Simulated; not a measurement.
**TiPt: equation of state**

The task here is to estimate one member of a computed series from the others.

Method: DFT PBEsol, scalar-relativistic.

### The starting structure

The structure is cubic, space group Pm-3m (No. 221). Conventional cell: a = 3.192 Å, b = 3.192 Å, c = 3.192 Å, α = 90.00°, β = 90.00°, γ = 90.00°. Ti (site symmetry m-3m) has 8 Pt at 2.76 Å as nearest neighbours. Pt (site symmetry m-3m) is surrounded by 8 Ti at 2.76 Å.

Coordinates:

```
Ti Pt
1.0
     3.19200    0.00000    0.00000
     0.00000    3.19200    0.00000
     0.00000    0.00000    3.19200
Ti Pt
1 1
Direct
  0.50000 0.50000 0.50000
  0.00000 0.00000 0.00000
```

Atoms are numbered in the order of the input: Ti1, Pt2.

Set-up of the first run:

Contents of input.yaml:

```yaml
crystal:
  lattice:
    - [3.126838859, 0.0, 0.0]
    - [0.0, 3.126838859, 0.0]
    - [0.0, 0.0, 3.126838859]
  atoms:
    - { symbol: Ti, position: [0.5, 0.5, 0.5] }
    - { symbol: Pt, position: [0.0, 0.0, 0.0] }
kpoints:
  mp_grid: { grid: [10, 10, 10] }
  band_path:
    path:
      - [0.0, 0.0, 0.0]
      - [0.0, 0.5, 0.0]
      - [0.5, 0.5, 0.0]
      - [0.0, 0.0, 0.0]
      - [0.5, 0.5, 0.5]
      - [0.0, 0.5, 0.0]
      - [0.5, 0.5, 0.5]
      - [0.5, 0.5, 0.0]
    npoints: 5
scf:
  occupations: { method: fermi_dirac, width: 0.05 }
hamiltonian:
  xc: pbesol
  pseudopotentials: { kind: all_electron, lapw: { basis_error: 0.0005 } }
output:
  forces: true
  stress: true
  eigenvalues: true
```

Run with:

```sh
$ dft run input.yaml --threads 1 --pin off --max-ram 3072MiB --backend cpu --events-out ev --progress --plain --runs-dir out
```

Among the steps run: Volume × 0.94, LAPW; Volume × 0.94, PAW; Volume × 0.94, crystal datasets; Volume × 0.98, LAPW; Volume × 0.98, PAW; Volume × 0.98, crystal datasets; Volume × 1.01, LAPW; Volume × 1.01, PAW; Volume × 1.01, crystal datasets; Volume × 1.04, LAPW; Volume × 1.04, PAW; Volume × 1.04, crystal datasets.

One table of the session follows, with a row left open; its other results are not shown here.

It belongs to the step «The equation of state». 

```
          method  volume (Å³/atom)  pressure (GPa)
            LAPW            15.286            2.86
            LAPW            15.936           -5.34
            LAPW            16.424          -10.35
            LAPW            16.912               ?
             PAW            15.286            2.87
             PAW            15.936           -5.33
             PAW            16.424          -10.34
             PAW            16.912          -14.55
crystal datasets            15.286            2.86
crystal datasets            15.936           -5.34
crystal datasets            16.424          -10.35
crystal datasets            16.912          -14.55
```

**Question.** Estimate the row for LAPW, 16.912.

As computed: pressure (GPa): -14.56. In the column «pressure (GPa)» it is the lowest.

Caveats from the session: Warnings in the runs' records: gradients without spin orbit, crystal datasets made.

Time and hardware: 12 timed runs behind this (inputs of 2 atoms) needed 3.6 to 24 s of wall time each (median 7 s), on one thread of Arm Neoverse V2. The hosts were shared, so the times are rough. The program was a development build.
